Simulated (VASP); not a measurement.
# CsI: molecular dynamics with a thermostat

CsI, Pm-3m (no. 221), 16 atoms in the cell. PBE, molecular dynamics; PAW potentials Cs_sv, I (PBE set).

Ensemble: Nose-Hoover chain; Target temperature (K): 1600.

## Input

INCAR:
```
GGA = PE
PREC = Normal
ENCUT = 220
EDIFF = 1E-6
NELMIN = 4
NELM = 60
ALGO = Normal
LREAL = Auto
LASPH = T
ISMEAR = 0
SIGMA = 0.05
ISYM = 0
LWAVE = F
LCHARG = F
IBRION = 0
NSW = 60
POTIM = 4.0
TEBEG = 1600
ISIF = 2
RANDOM_SEED = 217985 0 0
MDALGO = 4
NHC_NCHAINS = 3
NHC_PERIOD = 30
NCORE = 2
```

KPOINTS:
```
k-points
0
Gamma
  1 1 1
```

POSCAR:
```
CsI
1.0
    9.1334000000      0.0000000000      0.0000000000
    0.0000000000      9.1334000000      0.0000000000
    0.0000000000      0.0000000000      9.1334000000
Cs I
8 8
Direct
    0.0000000000      0.0000000000      0.0000000000
    0.0000000000      0.0000000000      0.5000000000
    0.0000000000      0.5000000000      0.0000000000
    0.0000000000      0.5000000000      0.5000000000
    0.5000000000      0.0000000000      0.0000000000
    0.5000000000      0.0000000000      0.5000000000
    0.5000000000      0.5000000000      0.0000000000
    0.5000000000      0.5000000000      0.5000000000
    0.2500000000      0.2500000000      0.2500000000
    0.2500000000      0.2500000000      0.7500000000
    0.2500000000      0.7500000000      0.2500000000
    0.2500000000      0.7500000000      0.7500000000
    0.7500000000      0.2500000000      0.2500000000
    0.7500000000      0.2500000000      0.7500000000
    0.7500000000      0.7500000000      0.2500000000
    0.7500000000      0.7500000000      0.7500000000
```

Commands:
```
cat potpaw_PBE.64/Cs_sv/POTCAR potpaw_PBE.64/I/POTCAR > POTCAR
mpirun -np 2 vasp_gam > vasp.out
```

## Result

- Mean temperature (K): 1140
- Standard error of the mean temperature (K): 118.5
- Relative fluctuation of the kinetic energy: 0.224
- Canonical value of that fluctuation: 0.211
- Rise of the mean potential energy above the start (meV/atom): 87.4
- Electronic steps per ionic step after the first: 4.4

Course of the run:

| Time (fs) | Temperature (K) | Potential energy less the first (meV/atom) |
|---|---|---|
| 4 | 1600 | 0.0 |
| 24 | 1552 | 5.9 |
| 40 | 1449 | 18.7 |
| 60 | 1244 | 44.5 |
| 76 | 1046 | 70.7 |
| 96 | 829 | 101.3 |
| 112 | 746 | 116.6 |
| 132 | 789 | 121.0 |
| 148 | 914 | 116.7 |
| 168 | 1112 | 109.7 |
| 184 | 1241 | 107.6 |
| 204 | 1293 | 115.0 |
| 220 | 1221 | 131.8 |
| 240 | 1028 | 163.0 |

REPORT:
```
MDALGO =   4
           NHC_NCHAINS =   3
            NHC_PERIOD =    30
            NHC_NRESPA =    1
                NHC_NS =  1
               SCALING =       0
                 CNEXP =     9.000   14.000
           RANDOM_SEED =            217985                0                0

   original number of atomic DOF:         45
   number of independent constraints:      0
   number of active DOF:                  45

========================================
         MD step No.       1
========================================

  Atomic velocities initialized by STEP_tb

  >Nose-Hoover_chains
                       xs       vs(fs^-1)
   nhc_s>   0.99432646E-11   0.99422289E-11
   nhc_s>  -0.13889371E-03  -0.13889853E-03
   nhc_s>  -0.13888889E-03  -0.13886960E-03

  >Energies
                    E_tot             E_pot             E_kin               EPS                ES
   e_b>   -0.38570821E+02   -0.41673080E+02    0.31022591E+01    0.38296832E-04   -0.38300095E-04

  >Temperature
               T_sim     T_inst
   tmprt>   1600.000   1600.000

           RANDOM_SEED =            217985               96                0

[... steps left out ...]

========================================
         MD step No.      60
========================================

  >Nose-Hoover_chains
                       xs       vs(fs^-1)
   nhc_s>  -0.38073087E+00  -0.14089887E-02
   nhc_s>   0.12246945E+01   0.14291722E-01
   nhc_s>  -0.13842599E+00   0.20589521E-01

  >Energies
                    E_tot             E_pot             E_kin               EPS                ES
   e_b>   -0.38573023E+02   -0.39065464E+02    0.19926229E+01    0.71229640E+00   -0.22124787E+01

  >Temperature
               T_sim     T_inst
   tmprt>   1600.000   1027.702

           RANDOM_SEED =            217985               96                0
```

OSZICAR:
```
N       E                     dE             d eps       ncg     rms          rms(c)
DAV:   1     0.105554001824E+04    0.10555E+04   -0.33504E+04   152   0.741E+02
DAV:   2     0.112162750786E+03   -0.94338E+03   -0.90522E+03   232   0.195E+02
DAV:   3    -0.388931552352E+02   -0.15106E+03   -0.15067E+03   176   0.908E+01
DAV:   4    -0.430306203441E+02   -0.41375E+01   -0.41349E+01   168   0.184E+01
DAV:   5    -0.430924488382E+02   -0.61828E-01   -0.61764E-01   168   0.235E+00    0.503E+00
DAV:   6    -0.418916696336E+02    0.12008E+01   -0.20968E+00   156   0.268E+00    0.402E+00
DAV:   7    -0.416298398542E+02    0.26183E+00   -0.18032E+00   176   0.250E+00    0.239E+00
DAV:   8    -0.416693535011E+02   -0.39514E-01   -0.10454E-01   152   0.879E-01    0.339E-01
DAV:   9    -0.416706572333E+02   -0.13037E-02   -0.16543E-02   176   0.248E-01    0.199E-01
DAV:  10    -0.416730612639E+02   -0.24040E-02   -0.40337E-03   152   0.202E-01    0.114E-01
DAV:  11    -0.416730666932E+02   -0.54293E-05   -0.56756E-05   176   0.229E-02    0.302E-02
DAV:  12    -0.416730780916E+02   -0.11398E-04   -0.17502E-05   136   0.131E-02    0.524E-03
[... left out ...]
     58 T=  1112. E= -.38561304E+02 F= -.39275269E+02 E0= -.39275269E+02  EK= 0.21677E+01 SP= -.22E+01 SK= 0.73E+00
     59 T=  1070. E= -.38561544E+02 F= -.39170325E+02 E0= -.39170325E+02  EK= 0.20862E+01 SP= -.22E+01 SK= 0.72E+00
[... last step whole ...]
       N       E                     dE             d eps       ncg     rms          rms(c)
DAV:   1    -0.390653911310E+02    0.10493E+00   -0.77488E-05   256   0.278E+00    0.302E-02
DAV:   2    -0.390654651105E+02   -0.73980E-04   -0.78014E-04   152   0.771E-02    0.256E-02
DAV:   3    -0.390654643528E+02    0.75777E-06   -0.10030E-05   168   0.998E-03    0.186E-02
DAV:   4    -0.390654636105E+02    0.74230E-06   -0.18823E-06   112   0.442E-03
     60 T=  1028. E= -.38561720E+02 F= -.39065464E+02 E0= -.39065464E+02  EK= 0.20039E+01 SP= -.22E+01 SK= 0.71E+00
```

Limits: 240 fs of 16 atoms are too short for converged averages.

VASP 6.6.1 took 313 s on 2 cores (AMD EPYC 7R13 (Zen 3)), a shared host.
